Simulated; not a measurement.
## ZnCdTe₂: generalised stacking fault

Theory: DFT PBE, scalar-relativistic, plane waves, PAW. The runs took a 420 eV cutoff, a Γ-centred 6×4×3 mesh and Gaussian smearing (0.05 eV). Spin–orbit coupling is left out, which matters for the heavy elements here. No spin polarisation. Energies are free energies at this smearing, counted from the undisturbed cell; pressure is positive in compression.

The undisturbed cell (relaxed at this level; it needn't be the usual structure):

```xyz
12
Lattice="2.2600 -3.9144 0.0000 2.2600 -1.3048 -7.4183 11.2998 3.9144 0.0000" Properties=species:S:1:pos:R:3 pbc="T T T"
Zn   13.2377    0.4104   -3.6993
Zn    4.1979    0.4104   -3.6993
Zn    8.7178    0.4104   -3.6993
Cd    1.9379   -0.8944   -0.0299
Cd    6.4578   -0.8944   -0.0299
Cd   10.9777   -0.8944   -0.0299
Te    1.9379   -0.8944   -2.8814
Te    6.4578   -0.8944   -2.8814
Te   10.9777   -0.8944   -2.8814
Te   13.2377    0.4104   -6.3714
Te    6.4578   -3.5040   -6.3714
Te    8.7178    0.4104   -6.3714
```

The cut lies on the cell's a–b face, a (0 1 -1) plane (indices in the standard cell, whose axes needn't be the Cartesian ones shown) of area 34.04 Å², between layers 1.43 Å apart. Vector c is tilted by f times 1·a + 1·b (length 10.134 Å) with the atoms' Cartesian places fixed: one unrelaxed fault a cell.

```csv
f,γ (mJ/m²),"shear traction, the slope of γ along the slip (GPa)",gap on the mesh (eV)
0.0000,0,0.0,0.63
0.1667,?,?,0.00
0.3333,5474,32.4,0.40
0.5000,2514,-29.5,0.75
0.6667,1404,-3.3,0.00
0.8333,644,-3.2,0.48
```

Where the gap reads zero the k-mesh, chosen for the insulator, is on the coarse side.

Question: Give the withheld values.

Answer: γ (mJ/m²) at f = 0.1667: 2611; shear traction, the slope of γ along the slip (GPa) at f = 0.1667: 21.6.

Cost: 6 runs of about 18 core-minutes in all, on Intel Xeon (Skylake/Cascade Lake) (shared hosts).